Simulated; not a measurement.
Predict the output of the script below (the DFT code, driven from Python).

`convert_cecoge.py`:
```python
"""Chain to YAML and back, for CeCoGe."""

from pathlib import Path

import dft as az


def main() -> None:
    xtal = (
        az.Lattice.of((4.17, 0.0, 0.0), (0.0, 4.17, 0.0), (0.0, 0.0, 6.865))
        .atom("Ce", (0.0, 0.5, 0.33))
        .atom("Ce", (0.5, 0.0, 0.67))
        .atom("Co", (0.0, 0.0, 0.0))
        .atom("Co", (0.5, 0.5, 0.0))
        .atom("Ge", (0.0, 0.5, 0.83))
        .atom("Ge", (0.5, 0.0, 0.17))
        .moments(Ce=1.3, Co=3.2)
    )

    base = xtal.calculation()
    base = base.spin("collinear")
    base = base.basis(48 * az.Ry)
    base = base.kpoints(6, 6, 4)
    base = base.occupations(az.OccupationsMethod.COLD, width=0.15).functional("r2SCAN")
    base = base.density_of_states(projected=True, energy_step=0.02)
    Path("written.yaml").write_text(base.to_yaml())
    back = az.Calculation.from_yaml("written.yaml")
    print(back.to_python())
    print("same input:", back.to_yaml() == base.to_yaml())


if __name__ == "__main__":
    main()
```

`python convert_cecoge.py` gives:
```text
(
    az.Lattice.of(((4.17, 0.0, 0.0), (0.0, 4.17, 0.0), (0.0, 0.0, 6.865)))
    .atom("Ce", (0.0, 0.5, 0.33))
    .atom("Ce", (0.5, 0.0, 0.67))
    .atom("Co", (0.0, 0.0, 0.0))
    .atom("Co", (0.5, 0.5, 0.0))
    .atom("Ge", (0.0, 0.5, 0.83))
    .atom("Ge", (0.5, 0.0, 0.17))
    .moments({"Ce": 1.3, "Co": 3.2})
    .calculation()
    .basis(cutoff=653.073269903712)
    .kpoints(6, 6, 4)
    .functional("r2scan")
    .spin("collinear")
    .occupations(method="cold", width=0.15)
    .density_of_states(energy_step=0.02, projected=True)
)

same input: True
```

File `written.yaml` afterwards:
```yaml
crystal:
  lattice:
    - [4.17, 0.0, 0.0]
    - [0.0, 4.17, 0.0]
    - [0.0, 0.0, 6.865]
  atoms:
    - { symbol: Ce, position: [0.0, 0.5, 0.33] }
    - { symbol: Ce, position: [0.5, 0.0, 0.67] }
    - { symbol: Co, position: [0.0, 0.0, 0.0] }
    - { symbol: Co, position: [0.5, 0.5, 0.0] }
    - { symbol: Ge, position: [0.0, 0.5, 0.83] }
    - { symbol: Ge, position: [0.5, 0.0, 0.17] }
basis:
  ecutwfc: 653.073269903712
kpoints:
  mp_grid:
    grid: [6, 6, 4]
hamiltonian:
  xc: r2scan
magnetization:
  spin_polarized: true
  per_species:
    Ce: 1.3
    Co: 3.2
scf:
  occupations:
    method: cold
    width: 0.15
output:
  dos:
    de: 0.02
    projected: true
```

The input is only written out: it wasn't run, and its settings aren't tested.

Timing: the run behind this (6 atoms in its input) needed 0.5 s (wall time) on one thread of Arm Neoverse V1. The host was shared with other jobs. The program was a development build.
